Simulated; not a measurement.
# Be2C: stress in a strained cell

Aim: deform Be2C (equal xy, yz and zx engineering shear strains of -2 %) and compute stress, forces and field gradients with LAPW, PAW and all-electron datasets made for the crystal.

Method: DFT LDA, scalar-relativistic.

**1. The system as given**

Symmetry: Fm-3m, No. 225, cubic system. The conventional cell has a = 4.330 Å, b = 4.330 Å, c = 4.330 Å, α = 90.00°, β = 90.00°, γ = 90.00°. Be (site symmetry -43m) has 4 C at 1.87 Å in its first shell of neighbours. Around C (site symmetry m-3m) lie 8 Be at 1.87 Å.

As a file:

```cif
data_structure
_symmetry_space_group_name_H-M 'Fm-3m'
_symmetry_Int_Tables_number 225
_cell_length_a 4.3300
_cell_length_b 4.3300
_cell_length_c 4.3300
_cell_angle_alpha 90.000
_cell_angle_beta 90.000
_cell_angle_gamma 90.000
_cell_volume 81.18
loop_
_atom_site_label
_atom_site_type_symbol
_atom_site_symmetry_multiplicity
_atom_site_Wyckoff_symbol
_atom_site_fract_x
_atom_site_fract_y
_atom_site_fract_z
_atom_site_occupancy
Be1 Be 8 c 0.25000 0.75000 0.75000 1
C1 C 4 a 0.00000 0.00000 0.00000 1
```

The file gives the conventional cell by its symmetry; the runs use the cell typed in the input.

Atoms are numbered in the order of the input: Be1, Be2, C3.

**2. The deformed structure**

Space group Fm-3m before, R-3m after.

**3. Full-potential LAPW**

The input, input.yaml:

```yaml
crystal:
  lattice:
    - [-0.0433, 2.14335, 2.14335]
    - [2.14335, -0.0433, 2.14335]
    - [2.14335, 2.14335, -0.0433]
  atoms:
    - { symbol: Be, position: [0.25, 0.25, 0.25] }
    - { symbol: Be, position: [0.75, 0.75, 0.75] }
    - { symbol: C, position: [0.0, 0.0, 0.0] }
kpoints:
  mp_grid: { grid: [14, 14, 14] }
  band_path:
    path:
      - [0.0, 0.0, 0.0]
      - [0.5, 0.5, 0.5]
      - [0.2551801333, 0.5, 0.7448198667]
      - [-0.2551801333, 0.2551801333, 0.5]
      - [0.0, 0.0, 0.5]
      - [0.0, 0.0, 0.0]
      - [-0.3775900666, 0.0, 0.3775900666]
      - [0.0, 0.3775900666, 0.6224099334]
      - [0.0, 0.5, 0.5]
    npoints: 5
scf:
  occupations: { method: fermi_dirac, width: 0.08 }
hamiltonian:
  xc: lda
  pseudopotentials: { kind: all_electron, lapw: { basis_error: 0.0005 } }
output:
  forces: true
  stress: true
  eigenvalues: true
```

Run with:

```sh
> dft run input.yaml --threads 1 --pin off --max-ram 4096MiB --backend cpu --events-out ev --progress --plain --runs-dir out
```

Standard output, cut to the lines that bear on the results:

```text
LAPW: plane waves up to 9.264 Å⁻¹, error target 5.0e-4 eV per atom; small_component_spin mean_spin; Be in spheres of 0.863 Å, 4 of its electrons in bands, Dirac shells []; C in spheres of 0.974 Å, 6 of its electrons in bands, Dirac shells []
[...]
Pseudopotentials: kind: all_electron
Pseudopotential: Be, LAPW, valence charge 4, Koelling and Harmon's equation, gaussian nucleus
Pseudopotential: C, LAPW, valence charge 6, Koelling and Harmon's equation, gaussian nucleus
Functional definition: SPW92
[...]
Crystal: 3 atoms, lattice volume = 20.290 Å³
Basis set: ecut = 326.9939444611411 eV, 283 PW (Γ), exchange–correlation at level 2
Bands: 11, of which v1, the nominal top of the filled ones, is band 7 counted from 1 (6 counted from 0)
Symmetry: 12 space group operations
Space group: R-3m (ITA 166), of the structure as read, at distance tolerance 2.7e-5 Å
k-points: 288 of 2744
[...]
SCF iter   1: F=—  HF=-1825.804036 eV  |F-HF|=—  |Δ(HF+E_count)|=         —  Δρ=1.04e-1  dr2=2.75e0  ethr=1.97e-2  ⟨swp⟩=2.0  Hψ=23969  notcnv=0
[...]
SCF iter   6: F=-1824.642240 eV  HF=-1824.642240 eV  |F-HF|=2.03e-9  |Δ(HF+E_count)|=   2.69e-7  Δρ=8.80e-6  dr2=6.09e-9  ethr=5.22e-9  ⟨swp⟩=3.0  Hψ=9144  notcnv=0
[...]
NSCF: frozen V_eff on 41 k-points
SCF converged after 6 iterations
Free energy (F): -1824.642240 eV
[...]
E sigma→0 (E₀):  -1824.642238 eV
Entropy (-TS):   -0.000004 eV (-0.001 meV/atom)
Fermi energy:    10.464346 eV
[...]
--- Forces (eV/Å), atoms counted from 1 ---
  atom   1  Be    -0.03166458    -0.03166458    -0.03166458
  atom   2  Be     0.03166458     0.03166458     0.03166458
  atom   3  C      0.00000000     0.00000000    -0.00000000
[...]
--- Stress (GPa, compression-positive) ---
       -8.493107       4.164589       4.164589
        4.164589      -8.493107       4.164589
        4.164589       4.164589      -8.493107
  P = ⅓ Tr σ = -8.4931 GPa (-84.931 kbar)
--- Band table (eV; the first three rows and the last of 288) ---
  k-point 0: bands = ["-251.8864", "-88.2515", "-88.2119", "-5.0235", "9.7956", "9.7956", "9.9180", "13.6586", "13.6586", "14.1632", "16.8401"]
[...]
```

It took 26 s on 1 thread of Arm Neoverse V1, shared host; peak memory 0.52 GiB.

In short: pressure -8.49 GPa; gap 1.09 eV, indirect from Γ to F; largest force 0.055 eV/Å.

**4. Frozen-core PAW**

The input, input.yaml:

```yaml
crystal:
  lattice:
    - [-0.0433, 2.14335, 2.14335]
    - [2.14335, -0.0433, 2.14335]
    - [2.14335, 2.14335, -0.0433]
  atoms:
    - { symbol: Be, position: [0.25, 0.25, 0.25] }
    - { symbol: Be, position: [0.75, 0.75, 0.75] }
    - { symbol: C, position: [0.0, 0.0, 0.0] }
kpoints:
  mp_grid: { grid: [14, 14, 14] }
scf:
  occupations: { method: fermi_dirac, width: 0.08 }
hamiltonian:
  xc: lda
  pseudopotentials: { kind: paw }
output:
  forces: true
  stress: true
  eigenvalues: true
  efg: { contact_densities: true }
```

Run with:

```sh
> dft run input.yaml --threads 1 --pin off --max-ram 4096MiB --backend cpu --events-out ev --progress --plain --runs-dir out
```

Standard output, cut to the lines that bear on the results:

```text
[...]
Pseudopotentials: kind: paw
Pseudopotential: Be, paw, valence charge 2, recommended cutoff 420 eV (normal)
Pseudopotential: C, paw, valence charge 4, recommended cutoff 420 eV (normal)
[... 1 set-up line as earlier in the session ...]
[...]
Crystal: 3 atoms, lattice volume = 20.290 Å³
Basis set: ecut = 420 eV, 393 PW (Γ)
Bands: 8, of which v1, the nominal top of the filled ones, is band 4 counted from 1 (3 counted from 0)
[... 2 set-up lines as earlier in the session ...]
k-points: 288 of 2744
[...]
SCF iter   1: F=—  HF=-420.318859 eV  |F-HF|=—  |Δ(HF+E_count)|=         —  Δρ=4.49e-3  dr2=2.50e-3  ethr=1.77e-3  ⟨swp⟩=5.1  Hψ=17543  notcnv=0
[...]
SCF iter   6: F=-420.317617 eV  HF=-420.317617 eV  |F-HF|=1.28e-10  |Δ(HF+E_count)|=   3.01e-9  Δρ=1.06e-6  dr2=1.84e-10  ethr=9.73e-11  ⟨swp⟩=1.4  Hψ=6931  notcnv=0
[...]
  atom   3  C      0.00000000    -0.00000000     0.00000000
[...]
--- Stress (GPa, compression-positive) ---
       -8.377973       4.162921       4.162921
        4.162921      -8.377973       4.162921
        4.162921       4.162921      -8.377973
  P = ⅓ Tr σ = -8.3780 GPa (-83.780 kbar)
--- PAW observables at the nuclei: V_zz in 10²¹ V/m², potentials from the cell's mean, atoms counted from 1 ---
  atom   1  Be V_zz =    -0.080906   η = 0.0000   by run symmetry: allowed
            electrostatic potential = -244.576454 V   contact ρ = 232.241679 e/Å³
  atom   2  Be V_zz =    -0.080906   η = 0.0000   by run symmetry: allowed
            electrostatic potential = -244.576454 V   contact ρ = 232.241679 e/Å³
  atom   3  C  V_zz =    -0.503931   η = 0.0000   by run symmetry: allowed
            electrostatic potential = -416.769797 V   contact ρ = 849.364416 e/Å³
--- Band table (eV; the first three rows and the last of 288) ---
  k-point 0: bands = ["-5.5054", "9.3170", "9.3170", "9.4407", "13.1841", "13.1841", "13.6882", "16.3550"]
[...]
```

Wall time 4.3 s (1 thread of Arm Neoverse V1, shared host); peak memory 0.34 GiB.

In short: pressure -8.38 GPa; gap on the k mesh 1.09 eV; largest force 0.055 eV/Å; Vzz Be1 -0.08 (η = 0.00), C3 -0.50 (η = 0.00) (10²¹ V/m²).

**5. Datasets made for this crystal**

Edit input.yaml of step 4 so:

```diff
@@ -15,3 +15,3 @@
   xc: lda
-  pseudopotentials: { kind: paw }
+  pseudopotentials: { kind: all_electron, datasets: crystal }
 output:
```

Run with:

```sh
> dft run input.yaml --threads 1 --pin off --max-ram 4096MiB --backend cpu --events-out ev --progress --plain --runs-dir out
```

Standard output, cut to the lines that bear on the results:

```text
[...]
[... 1 set-up line as earlier in the session ...]
Pseudopotential: Be, paw, valence charge 4, recommended cutoff 360 eV (normal), Koelling and Harmon's equation, gaussian nucleus
Pseudopotential: C, paw, valence charge 4, recommended cutoff 360 eV (normal), Koelling and Harmon's equation, gaussian nucleus
[... 1 set-up line as earlier in the session ...]
[...]
Crystal: 3 atoms, lattice volume = 20.290 Å³
Basis set: ecut = 360 eV, 325 PW (Γ)
Bands: 8, of which v1, the nominal top of the filled ones, is band 4 counted from 1 (3 counted from 0)
[... 2 set-up lines as earlier in the session ...]
k-points: 288 of 2744
[...]
SCF iter   1: F=—  HF=-1825.409147 eV  |F-HF|=—  |Δ(HF+E_count)|=         —  Δρ=1.16e-1  dr2=3.41e0  ethr=4.25e-2  ⟨swp⟩=2.0  Hψ=14579  notcnv=0
[...]
  atom   3  C      0.00000000     0.00000000    -0.00000000
[...]
--- Stress (GPa, compression-positive) ---
       -8.497796       4.164276       4.164276
        4.164276      -8.497796       4.164276
        4.164276       4.164276      -8.497796
  P = ⅓ Tr σ = -8.4978 GPa (-84.978 kbar)
  It holds what live shells' own plane waves past their cutoff add
--- PAW observables at the nuclei: V_zz in 10²¹ V/m², potentials from the cell's mean, atoms counted from 1 ---
  atom   1  Be V_zz =    -0.082206   η = 0.0000   by run symmetry: allowed
            electrostatic potential = -242.628004 V   contact ρ = 232.271558 e/Å³
  atom   2  Be V_zz =    -0.082206   η = 0.0000   by run symmetry: allowed
            electrostatic potential = -242.628004 V   contact ρ = 232.271558 e/Å³
  atom   3  C  V_zz =    -0.502646   η = 0.0000   by run symmetry: allowed
            electrostatic potential = -414.730846 V   contact ρ = 849.509437 e/Å³
--- Band table (eV; the first three rows and the last of 288) ---
  k-point 0: bands = ["-5.0236", "9.7954", "9.7954", "9.9178", "13.6586", "13.6586"]
[...]
```

Wall time 13 s (1 thread of Arm Neoverse V1, shared host); peak memory 0.5 GiB.

This run gives: pressure -8.50 GPa; gap on the k mesh 1.09 eV; largest force 0.055 eV/Å; Vzz Be1 -0.08 (η = 0.00), C3 -0.50 (η = 0.00) (10²¹ V/m²).

**6. Side by side**

Stress (GPa, compression positive):

```tsv
method	xx	yy	zz	yz	xz	xy
LAPW	-8.49	-8.49	-8.49	4.16	4.16	4.16
PAW	-8.38	-8.38	-8.38	4.16	4.16	4.16
crystal datasets	-8.50	-8.50	-8.50	4.16	4.16	4.16
```

Forces (eV/Å):

```tsv
atom	LAPW x	LAPW y	LAPW z	PAW x	PAW y	PAW z	crystal datasets x	crystal datasets y	crystal datasets z
Be1	-0.032	-0.032	-0.032	-0.032	-0.032	-0.032	-0.032	-0.032	-0.032
Be2	0.032	0.032	0.032	0.032	0.032	0.032	0.032	0.032	0.032
C3	0.000	0.000	0.000	0.000	0.000	0.000	0.000	0.000	0.000
```

| method | pressure (GPa) | gap on the k mesh (eV) | largest force (eV/Å) | Vzz Be1 (10²¹ V/m²) | Vzz C3 (10²¹ V/m²) | SCF cycles, by the record's count |
| --- | --- | --- | --- | --- | --- | --- |
| LAPW | -8.49 | 1.09 | 0.055 | – | – | 6 |
| PAW | -8.38 | 1.09 | 0.055 | -0.08 | -0.50 | 6 |
| crystal datasets | -8.50 | 1.09 | 0.055 | -0.08 | -0.50 | 7 |

**7. Outcome**

```
                                 quantity                                              value
                                 pressure  LAPW -8.49, PAW -8.38, crystal datasets -8.50 GPa
largest shear or deviatoric stress (LAPW)                                           4.16 GPa
```

In words: The largest part of the stress beyond the pressure is 4.16 GPa in size; the atoms are carried along and not relaxed. No run of the undeformed cell stands beside it, so pressure and stress hold what the given cell had before the change, as far as its symmetry allows. PAW: stress within 0.12 GPa of LAPW, forces within 1 meV/Å. Crystal datasets: stress within 0.01 GPa of LAPW, forces within 1 meV/Å.
